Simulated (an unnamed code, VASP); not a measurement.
**Cross-check of Nb32N (interstitial N in bcc Nb, hop from an octahedral to the next octahedral site) between VASP and the unnamed code**

Aim: how closely do two programs agree when they are given the same cell, functional and k mesh? The unnamed-code run is a path of several images between two structures; VASP solves one of them, and the two are compared there.

Main program and level: unnamed code; plane waves, with VASP 6.6.1 beside it; PBE.

### 1. Set-up

The cell holds 33 atoms: 32 Nb and 1 N. Its edges and angles: a = 9.358 Å, b = 9.358 Å, c = 9.358 Å, α = 60.0°, β = 60.0°, γ = 60.0°. It derives from Nb (Nb (Im-3m)). Nearest the centre at fractional (0.375, 0.375, 0.625): N33 at 0.00 Å, Nb7 at 2.05 Å, Nb29 at 2.05 Å, Nb4 at 2.22 Å, Nb22 at 2.22 Å, Nb14 at 2.22 Å, Nb8 at 2.22 Å, Nb9 at 3.68 Å.

### 2. The unnamed code: path of images, PBE

The unnamed code runs on its default PAW (the set named soft_2) files.

A single point takes one fixed geometry, so differences don't come from the geometry; what else differs is listed under the comparison.

input.yaml

```yaml
crystal:
  lattice:
    - [0.0, 6.61676841, 6.61676841]
    - [6.61676841, 0.0, 6.61676841]
    - [6.61676841, 6.61676841, 0.0]
  atoms:
    - { symbol: Nb, position: [-0.009941735, -0.009941735, 0.009941735] }
    - { symbol: Nb, position: [0.118884735, 0.118884735, 0.135744845] }
    - { symbol: Nb, position: [0.250046661, 0.250046661, 0.249953339] }
    - { symbol: Nb, position: [0.375, 0.375, 0.388221558] }
    - { symbol: Nb, position: [-4.6661e-05, -4.6661e-05, 0.500046661] }
    - { symbol: Nb, position: [0.118884735, 0.118884735, 0.626485685] }
    - { symbol: Nb, position: [0.220355742, 0.220355742, 0.779644258] }
    - { symbol: Nb, position: [0.375, 0.375, 0.861778442] }
    - { symbol: Nb, position: [0.001126319, 0.498626157, -0.001126319] }
    - { symbol: Nb, position: [0.133001176, 0.616998824, 0.125] }
    - { symbol: Nb, position: [0.251373843, 0.748873681, 0.251126319] }
    - { symbol: Nb, position: [0.376485685, 0.885744845, 0.368884735] }
    - { symbol: Nb, position: [0.001126319, 0.498626157, 0.501373843] }
    - { symbol: Nb, position: [0.138221558, 0.611778442, 0.625] }
    - { symbol: Nb, position: [0.251373843, 0.748873681, 0.748626157] }
    - { symbol: Nb, position: [0.373514315, 0.864255155, 0.881115265] }
    - { symbol: Nb, position: [0.498626157, 0.001126319, -0.001126319] }
    - { symbol: Nb, position: [0.616998824, 0.133001176, 0.125] }
    - { symbol: Nb, position: [0.748873681, 0.251373843, 0.251126319] }
    - { symbol: Nb, position: [0.885744845, 0.376485685, 0.368884735] }
    - { symbol: Nb, position: [0.498626157, 0.001126319, 0.501373843] }
    - { symbol: Nb, position: [0.611778442, 0.138221558, 0.625] }
    - { symbol: Nb, position: [0.748873681, 0.251373843, 0.748626157] }
    - { symbol: Nb, position: [0.864255155, 0.373514315, 0.881115265] }
    - { symbol: Nb, position: [0.499953339, 0.499953339, 4.6661e-05] }
    - { symbol: Nb, position: [0.631115265, 0.631115265, 0.114255155] }
    - { symbol: Nb, position: [0.759941735, 0.759941735, 0.240058265] }
    - { symbol: Nb, position: [0.875, 0.875, 0.383001176] }
    - { symbol: Nb, position: [0.529644258, 0.529644258, 0.470355742] }
    - { symbol: Nb, position: [0.631115265, 0.631115265, 0.623514315] }
    - { symbol: Nb, position: [0.750046661, 0.750046661, 0.749953339] }
    - { symbol: Nb, position: [0.875, 0.875, 0.866998824] }
    - { symbol: "N", position: [0.375, 0.375, 0.625] }
basis:
  ecutwfc: 420
  xc_grid: 2
hamiltonian:
  xc: pbe
kpoints:
  mp_grid: { grid: [4, 4, 4] }
scf:
  occupations: { method: fermi_dirac, width: 0.05 }
  max_iter: 120
output:
  forces: true
neb:
  images: 3
  f_tol: 0.04
  climbing: true
  initial_path: idpp
  max_iterations: 45
  order_check: false
  final_atoms:
    - { symbol: Nb, position: [0.00877673, 0.000909526, -0.000930828] }
    - { symbol: Nb, position: [0.125822202, 0.125862875, 0.124022522] }
    - { symbol: Nb, position: [0.252261229, 0.24479427, 0.242953917] }
    - { symbol: Nb, position: [0.405419818, 0.34626526, 0.344424906] }
    - { symbol: Nb, position: [-0.005339704, 0.01165436, 0.50055485] }
    - { symbol: Nb, position: [0.127149406, 0.127035856, 0.622695318] }
    - { symbol: Nb, position: [0.250775552, 0.264131074, 0.735847624] }
    - { symbol: Nb, position: [0.374401698, 0.37728338, 0.872942842] }
    - { symbol: Nb, position: [-0.005339704, 0.502395203, 0.009814007] }
    - { symbol: Nb, position: [0.127149406, 0.624535672, 0.125195503] }
    - { symbol: Nb, position: [0.250775552, 0.737687978, 0.262290721] }
    - { symbol: Nb, position: [0.374401698, 0.874783195, 0.375443026] }
    - { symbol: Nb, position: [0.0139971, 0.500909526, 0.499069172] }
    - { symbol: Nb, position: [0.096131286, 0.655553792, 0.653713439] }
    - { symbol: Nb, position: [0.249289875, 0.757024782, 0.755184428] }
    - { symbol: Nb, position: [0.375728901, 0.875956177, 0.874115823] }
    - { symbol: Nb, position: [0.492774373, 0.000909526, -0.000930828] }
    - { symbol: Nb, position: [0.635717282, 0.115967796, 0.114127443] }
    - { symbol: Nb, position: [0.761520386, 0.24479427, 0.242953917] }
    - { symbol: Nb, position: [0.875728901, 0.375956177, 0.374115823] }
    - { symbol: Nb, position: [0.506890807, -0.009835308, 0.497583495] }
    - { symbol: Nb, position: [0.624649221, 0.127035856, 0.622695318] }
    - { symbol: Nb, position: [0.750775552, 0.258910704, 0.741067994] }
    - { symbol: Nb, position: [0.876901882, 0.37728338, 0.872942842] }
    - { symbol: Nb, position: [0.506890807, 0.499423849, -0.011675662] }
    - { symbol: Nb, position: [0.624649221, 0.624535672, 0.125195503] }
    - { symbol: Nb, position: [0.750775552, 0.742908348, 0.257070351] }
    - { symbol: Nb, position: [0.876901882, 0.874783195, 0.375443026] }
    - { symbol: Nb, position: [0.487554003, 0.500909526, 0.499069172] }
    - { symbol: Nb, position: [0.625822202, 0.625862875, 0.624022522] }
    - { symbol: Nb, position: [0.740030718, 0.757024782, 0.755184428] }
    - { symbol: Nb, position: [0.865833822, 0.885851256, 0.884010902] }
    - { symbol: "N", position: [0.250775552, 0.500909526, 0.499069172] }
```

The run is started by

```bash
dft run input.yaml --threads 4 --pin off --max-ram 14131MiB --backend cpu --events-out ev --progress --plain --runs-dir out
```

Numbers of over 12 decimals in the logs are rounded to 6 here.

The log of the run:

```text
Warning: neb: disabling space-group detection — the band's intermediate images generally break the endpoint symmetry, so no spatial operation reduces the k-mesh or symmetrises the density, except that a semilocal band can use its path's symmetry ahead of convergence; time reversal is kept, so that k and −k are solved as one point where they differ and the mesh holds both, and exact exchange and, on two spinor compone [...]
Engine: dft, x86_64-unknown-linux-gnu
Pseudopotentials: kind: paw
Pseudopotential: Nb, paw, valence charge 13, recommended cutoff 420 eV (normal), Nb.paw
Pseudopotential: N, paw, valence charge 5, recommended cutoff 420 eV (normal), N.paw
Functional definition: PBE
  parameter kappa = 0.804
  parameter beta = 0.066725
  exchange = pbe_x(kappa = kappa, mu = beta*pi^2/3)
  correlation = pbe_c(beta = beta)
NEB image 0
Crystal: 33 atoms, lattice volume = 579.386 Å³
Basis set: ecut = 420 eV, 11311 PW (Γ), exchange–correlation on 128×128×128 points (8 copies of the dense FFT grid, shifted against one another)
Bands: 253, of which v1, the nominal top of the filled ones, is band 211 counted from 1 (210 counted from 0)
Symmetry: 1 space group operations
k-points: 36 of 64 (time reversal used)
Non-local potential: Nb, projectors of the file, l = 0: 3, l = 1: 2, l = 2: 2, l = 3: 1
Non-local potential: N, projectors of the file, l = 0: 2, l = 1: 2, l = 2: 1
PAW form: soft (Blöchl's): semilocal exchange-correlation on the pseudo side does not see the compensation charge
PAW one-centre angular grid: Nb, 590 points (default); XC on 64 Gauss nodes
PAW one-centre angular grid: N, 110 points (default); XC on 64 Gauss nodes
Initial density: superposition of atomic densities (neutral atoms: chi_scale 0, normalization atom), corrected by the library's trained network
Initial wavefunctions: pseudopotential atomic-orbital guess
Functional: x = pbe(κ = 0.804, μ = 0.219515), c = pbe(β = 0.066725)
SCF iter   1: F=—  HF=-146059.633063 eV  |F-HF|=—  |Δ(HF+E_count)|=         —  Δρ=4.05e-3  dr2=1.34e-1  ethr=1.77e-3  ⟨swp⟩=6.2  Hψ=34281  notcnv=0  defer=388
preconditioner: auto → Kerker (q_TF=auto, 2.587 Å⁻¹)  [metal: Δε(μ)=0.008 eV  Ē_g=3.821 eV  σ=0.050 eV  W_gap=0.04  n_scr=168 (ndim 8)  ℏωp=19.8 eV  f_vac=0.000  D(μ)=42.18/eV (n_scr^D=458)]
SCF iter   2: F=—  HF=-146059.616720 eV  |F-HF|=—  |Δ(HF+E_count)|=   1.63e-2  Δρ=2.46e-3  dr2=4.50e-2  ethr=3.18e-5  ⟨swp⟩=1.9  Hψ=10830  notcnv=0  defer=512
SCF iter   3: F=—  HF=-146059.610606 eV  |F-HF|=—  |Δ(HF+E_count)|=   6.11e-3  Δρ=3.24e-4  dr2=7.70e-4  ethr=1.07e-5  ⟨swp⟩=2.0  Hψ=11279  notcnv=0  defer=512
SCF iter   4: F=—  HF=-146059.610521 eV  |F-HF|=—  |Δ(HF+E_count)|=   8.55e-5  Δρ=1.10e-4  dr2=6.83e-5  ethr=1.83e-7  ⟨swp⟩=2.0  Hψ=11183  notcnv=0  defer=512
SCF iter   5: F=—  HF=-146059.611781 eV  |F-HF|=—  |Δ(HF+E_count)|=   1.26e-3  Δρ=2.84e-5  dr2=7.20e-6  ethr=1.62e-8  ⟨swp⟩=2.0  Hψ=13405  notcnv=0  defer=512
SCF iter   6: F=—  HF=-146059.611780 eV  |F-HF|=—  |Δ(HF+E_count)|=   6.80e-7  Δρ=6.16e-6  dr2=3.31e-7  ethr=1.71e-9  ⟨swp⟩=2.0  Hψ=11355  notcnv=0  defer=512
SCF iter   7: F=-146059.611780 eV  HF=-146059.611780 eV  |F-HF|=7.77e-9  |Δ(HF+E_count)|=   4.47e-8  Δρ=1.33e-6  dr2=1.42e-8  ethr=2.38e-11  ⟨swp⟩=4.0  Hψ=26456  notcnv=0
SCF 1 converged in 7 iterations: F = -146059.611780 eV  dr2 = 1.42e-8
  greatest PAW one-centre occupation: 0.998 electrons in one spin orbital (limit 2), on the Nb atom at site 0 (counted from 0), in its partial waves of l = 0
NSCF: frozen V_eff on 36 k-points
NEB image 4
SCF iter   1: F=—  HF=-146059.633097 eV  |F-HF|=—  |Δ(HF+E_count)|=         —  Δρ=4.05e-3  dr2=1.34e-1  ethr=1.77e-3  ⟨swp⟩=6.0  Hψ=34333  notcnv=0  defer=358
SCF iter   2: F=—  HF=-146059.616728 eV  |F-HF|=—  |Δ(HF+E_count)|=   1.64e-2  Δρ=2.46e-3  dr2=4.50e-2  ethr=3.18e-5  ⟨swp⟩=1.8  Hψ=10752  notcnv=0  defer=509
SCF iter   3: F=—  HF=-146059.610616 eV  |F-HF|=—  |Δ(HF+E_count)|=   6.11e-3  Δρ=3.23e-4  dr2=7.69e-4  ethr=1.07e-5  ⟨swp⟩=2.0  Hψ=11280  notcnv=0  defer=509
SCF iter   4: F=—  HF=-146059.610528 eV  |F-HF|=—  |Δ(HF+E_count)|=   8.80e-5  Δρ=1.09e-4  dr2=6.81e-5  ethr=1.83e-7  ⟨swp⟩=2.0  Hψ=11165  notcnv=0  defer=509
SCF iter   5: F=—  HF=-146059.611781 eV  |F-HF|=—  |Δ(HF+E_count)|=   1.25e-3  Δρ=2.83e-5  dr2=7.19e-6  ethr=1.62e-8  ⟨swp⟩=2.0  Hψ=13407  notcnv=0  defer=509
[...]
k-point 35: bands = [... 207 lower, 17.8496, 17.9722, 17.9842, 17.9949, 18.0292, 18.0425, 18.0953, 18.1065, ... 38 higher]
this run last wrote the band of iteration 8 to <dir>; this run last wrote the band within `neb.f_tol` of iteration 6 to <dir>
--- NEB band (5 images, 8 band iterations, 155 SCF iterations) ---
  forward barrier  = 1.526676 eV
  backward barrier = 1.526676 eV
  lagrangian_above_aufbau_ev (what the smearing adds, to first order; not taken off the barriers): saddle image -0.184932 eV, end points -0.164395 and -0.164395 eV
  climbing image's point = of an order that was not read
  energies are F+E_penalty+E_count in eV, relative to image 0
  image     s (Å)  Δ vs image 0  max|band force component| (eV/Å)
      0    0.0000      0.000000                                 —
      1    0.5232      0.720375                          1.585e-2
  *   2    1.0464      1.526676                          5.734e-3
      3    1.5696      0.720312                          2.875e-2
      4    2.0929     -0.000000                                 —
  climbing-image geometry (image 2):
  cell:  # Å, volume = 579.3857 Å³
    - [0.0, 6.61676841, 6.61676841]
    - [6.61676841, 0.0, 6.61676841]
    - [6.61676841, 6.61676841, 0.0]
  atoms:
    - { symbol: Nb, position: [-0.000920827, -0.00258991, 0.00259382] }
    - { symbol: Nb, position: [0.122118, 0.120238, 0.132586] }
    - { symbol: Nb, position: [0.250837, 0.247118, 0.244331] }
    - { symbol: Nb, position: [0.386795, 0.363930, 0.358694] }
    - { symbol: Nb, position: [-0.00472287, 0.00853785, 0.499848] }
    - { symbol: Nb, position: [0.123071, 0.123810, 0.626045] }
    - { symbol: Nb, position: [0.238944, 0.234561, 0.765382] }
    - { symbol: Nb, position: [0.373254, 0.377580, 0.875030] }
    - { symbol: Nb, position: [-0.00129576, 0.501975, 0.00205889] }
    - { symbol: Nb, position: [0.126949, 0.623808, 0.126355] }
    - { symbol: Nb, position: [0.252553, 0.750876, 0.249112] }
    - { symbol: Nb, position: [0.376950, 0.877952, 0.372173] }
    - { symbol: Nb, position: [-0.000139103, 0.498323, 0.501661] }
    - { symbol: Nb, position: [0.109403, 0.641322, 0.636086] }
    - { symbol: Nb, position: [0.248793, 0.752146, 0.751859] }
    - { symbol: Nb, position: [0.374922, 0.867388, 0.879774] }
    - { symbol: Nb, position: [0.498843, 0.00220099, -0.00223829] }
    - { symbol: Nb, position: [0.626657, 0.124252, 0.121427] }
    - { symbol: Nb, position: [0.752794, 0.248153, 0.247858] }
    - { symbol: Nb, position: [0.883566, 0.375741, 0.371206] }
    - { symbol: Nb, position: [0.502735, -0.00204163, 0.498021] }
    - { symbol: Nb, position: [0.625902, 0.124930, 0.622419] }
    - { symbol: Nb, position: [0.748646, 0.252136, 0.747830] }
    - { symbol: Nb, position: [0.872962, 0.373930, 0.876187] }
    - { symbol: Nb, position: [0.503653, 0.500105, -0.00851109] }
    - { symbol: Nb, position: [0.627085, 0.627828, 0.122000] }
    - { symbol: Nb, position: [0.753409, 0.751636, 0.248367] }
    - { symbol: Nb, position: [0.877125, 0.873636, 0.376218] }
    - { symbol: Nb, position: [0.516361, 0.512008, 0.487940] }
    - { symbol: Nb, position: [0.630501, 0.628765, 0.624277] }
    - { symbol: Nb, position: [0.742261, 0.755637, 0.752885] }
    - { symbol: Nb, position: [0.872350, 0.878558, 0.875700] }
    - { symbol: N, position: [0.312935, 0.438056, 0.561965] }
```

Elapsed: 36 min, on 4 threads of Intel Xeon Platinum 8375C at 2.90GHz (Ice Lake), shared host; peak memory 11 GiB.

The column dr2 measures how far the density is from self-consistency, as an energy; F and HF (Harris–Foulkes) agree once it is small.

### 3. VASP: single point, PBE

The same cell, functional, mesh and smearing now go to VASP, with its own data sets.

Lines of VASP's logs that name or quote its potential files are left out.

INCAR

```
SYSTEM = Nb32N
PREC = Accurate
ENCUT = 520
EDIFF = 1E-06
NELM = 120
ISMEAR = -1
SIGMA = 0.05
LREAL = Auto
ALGO = Normal
GGA = PE
NBANDS = 244
LASPH = .TRUE.
LORBIT = 11
LWAVE = .FALSE.
LCHARG = .FALSE.
ISIF = 2
GGA_COMPAT = .FALSE.
KPAR = 4
```

POSCAR

```
Nb32N
1.0
    0.0000000000      6.6167684136      6.6167684136
    6.6167684136      0.0000000000      6.6167684136
    6.6167684136      6.6167684136      0.0000000000
Nb N
32 1
Direct
    0.9900582889      0.9900582889      0.0099417111
    0.1188847714      0.1188847714      0.1357448144
    0.2500466839      0.2500466839      0.2499532848
    0.3749999766      0.3749999766      0.3882215365
    0.9999533760      0.9999533760      0.5000465927
    0.1188847714      0.1188847714      0.6264855804
    0.2203557551      0.2203557551      0.7796441824
    0.3749999766      0.3749999766      0.8617785365
    0.0011263051      0.4986261108      0.9988736949
    0.1330011790      0.6169987741      0.1249999922
    0.2513738423      0.7488736480      0.2511262895
    0.3764856716      0.8857448431      0.3688846802
    0.0011263051      0.4986261108      0.5013738267
    0.1382214765      0.6117784766      0.6250000365
    0.2513737668      0.7488737236      0.7486261707
    0.3735142815      0.8642551987      0.8811152417
    0.4986261108      0.0011263051      0.9988736949
    0.6169987741      0.1330011790      0.1249999922
    0.7488736480      0.2513738423      0.2511262895
    0.8857448431      0.3764856716      0.3688846802
    0.4986261108      0.0011263051      0.5013738267
    0.6117784766      0.1382214765      0.6250000365
    0.7488737236      0.2513737668      0.7486261707
    0.8642551987      0.3735142815      0.8811152417
    0.4999533448      0.4999533448      0.0000466240
    0.6311152573      0.6311152573      0.1142550944
    0.7599417398      0.7599417398      0.2400581977
    0.8750000209      0.8750000209      0.3830010878
    0.5296442736      0.5296442736      0.4703556639
    0.6311152573      0.6311152573      0.6235142659
    0.7500466527      0.7500466527      0.7499534047
    0.8750000209      0.8750000209      0.8669988341
    0.3749999766      0.3749999766      0.6249999609
```

KPOINTS

```
Automatic mesh
0
Gamma
4 4 4
0 0 0
```

PAW data sets: Nb_sv and N (PBE family, release 64).

The run is started by

```bash
mpirun -np 4 vasp_std
```

The log of the run:

```text
[banner, memory and clock lines left out]
running    4 mpi-ranks, on    1 nodes
[...]
LDA part: xc-table for (Slater+PW92), standard interpolation
 POSCAR, INCAR and KPOINTS ok, starting setup
[...]
entering main loop
       N       E                     dE             d eps       ncg     rms          rms(c)
DAV:   1     0.641060320191E+04    0.64106E+04   -0.22959E+05  6344   0.184E+03
DAV:   2     0.289471426988E+03   -0.61211E+04   -0.59838E+04  6896   0.818E+02
DAV:   3    -0.287908404787E+03   -0.57738E+03   -0.55514E+03 10144   0.172E+02
DAV:   4    -0.349392413349E+03   -0.61484E+02   -0.58794E+02 10528   0.511E+01
[...]
DAV:  19    -0.337863976620E+03   -0.14777E-05   -0.19633E-06  4528   0.671E-03    0.391E-03
DAV:  20    -0.337863975351E+03    0.12692E-05   -0.13888E-06  4304   0.450E-03    0.268E-03
DAV:  21    -0.337863975175E+03    0.17639E-06   -0.91797E-07  4048   0.363E-03
   1 F= -.33786398E+03 E0= -.33768942E+03  d E =-.349116E+00
```

OUTCAR, selected parts (step 3):

```text
  Total        6.1860286      6.1860286     10.9719676      0.0000000      0.0000000      0.0000000
  in kB       17.1062457     17.1062457     30.3408190      0.0000000      0.0000000      0.0000000
  external PRESSURE =      21.5177701 kB  Pullay stress =       0.0000000 kB

 POSITION                                       TOTAL-FORCE (eV/Angst)
 -----------------------------------------------------------------------------------
      6.61677      6.61677     13.10197         0.000000      0.000000      0.000965
      1.68483      1.68483      1.57327         0.000292      0.000292      0.000006
      3.30838      3.30838      3.30900         0.000000      0.000000      0.000174
      5.05006      5.05006      4.96258         0.001935      0.001935      0.000000
      9.92515      9.92515     13.23292        -0.000000      0.000000     -0.000174
      4.93194      4.93194      1.57327        -0.000292     -0.000292      0.000006
      6.61677      6.61677      2.91609         0.000000      0.000000      0.010536
      8.18348      8.18348      4.96258        -0.001935     -0.001935      0.000000
      9.90861      6.61677      3.30675        -0.001435      0.000000      0.000867
      4.90963      1.70713      4.96258         0.001880     -0.001880     -0.000000
      6.61677      3.32493      6.61841        -0.000000      0.001435     -0.000867
      8.30159      4.93194      8.35189         0.000292     -0.000292     -0.000006
      6.61677      3.32493      3.30675         0.000000      0.001435      0.000867
      8.18348      5.05006      4.96258        -0.001935      0.001935      0.000000
[...]
-----------------------------------------------------------------------------------
    total drift:                               -0.001652     -0.001652     -0.014201

  FREE ENERGIE OF THE ION-ELECTRON SYSTEM (eV)
  ---------------------------------------------------
  free  energy   TOTEN  =      -337.8639751749 eV

  energy  without entropy=     -337.5148589394  energy(sigma->0) =     -337.68941706

[... 3 further parts left out ...]
[key lines of the parts left out:]
E-fermi :  11.2797
```

The run ends at a pressure of 2.15 GPa, with forces up to 0.011 eV/Å.

### 4. Differences

Known differences besides the potentials themselves: the cutoff is 420 eV in the unnamed code and 520 eV in VASP (PREC = Accurate, projectors in real space). Total energies have different zeros and are not compared.

The largest component of a force difference here is 18 meV/Å.

### 5. What came out

```yaml
r_m_s_force_difference_single_point_pbe: 2.9 meV/Å
```

What this shows: The r.m.s. force difference is 2.9 meV/Å (single point, PBE), within the 12 meV/Å picked in this series as the mark of a large difference. How closely two codes agree says nothing of how well the functional describes the real material.

[Lines on the potential files, build, host, timing and source positions are cut from VASP's logs without a mark.]

[Logs are printed without paths, hosts, clocks, repeated set-up lines and the standing remarks that a program may print on its own settings, such as how far it seeks lower states.]

[Hosts, paths, dates, database ids (printed as entryN), source tags and the programs' standing remarks are cut or masked in the printed files.]

[VASP runs that did not converge can be left out without a line of their own.]
